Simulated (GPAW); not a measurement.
TiB2:

```
Ti B
1.0
     3.02920    0.00000    0.00000
    -1.51460    2.62336    0.00000
     0.00000    0.00000    3.22840
Ti B
1 2
Cartesian
  0.0000 0.0000 0.0000
  1.5146 0.8745 1.6142
  0.0000 1.7489 1.6142
```

* Program: GPAW 26.7.0
* Task: relaxation of cell and atoms
* Functional: PBEsol
* Dispersion: D3(BJ)
* Potentials or basis: PAW data sets generated in the run's folder for this functional
* Cutoff: 800 eV
* Basis: pw
* k mesh: 7 × 7 × 6
* Occupations: fermi-dirac, width 0.05 eV
* Spin: no spin polarisation

At the start: pressure -11.7 GPa; volume 8.55 Å³/atom.

Q: How do energy, volume and symmetry change on relaxing?

A: Over 7 steps the energy falls by 14.5 meV/atom and the volume is 8.16 Å³/atom (-4.6 %); space group P6/mmm (No. 191, to 0.05 Å).

The path:
| step | energy change (eV) | largest force (eV/Å) | pressure (GPa) | volume (Å³) |
| --- | --- | --- | --- | --- |
| 1 | 0.0000 | 0.0000 | -11.66 | 25.66 |
| 2 | -0.0146 | 0.0000 | -9.55 | 25.43 |
| 3 | -0.0416 | 0.0000 | 0.73 | 24.44 |
| 4 | -0.0421 | 0.0000 | 0.26 | 24.48 |
| 5 | -0.0433 | 0.0000 | -0.49 | 24.53 |
| 6 | -0.0436 | 0.0000 | -0.37 | 24.51 |
| 7 | -0.0435 | 0.0000 | -0.08 | 24.48 |

Final structure:
```
CELL_PARAMETERS angstrom
2.99636 0.00000 0.00000
-1.49818 2.59492 0.00000
0.00000 0.00000 3.14906
ATOMIC_POSITIONS crystal
Ti 0.00000 0.00000 0.00000
B 0.66667 0.33333 0.50000
B 0.33333 0.66667 0.50000
```

Caveat: the real-space grid changes only in steps as the cell moves; pairwise dispersion overbinds metals, which lowers pressure and volume.

Run time: the PBEsol+D3(BJ) cell relaxation behind this (3 atoms in its input) needed 46 s (wall time) on one thread of Intel Xeon 6975P-C (Granite Rapids). The host was shared with other jobs, which can slow a run.
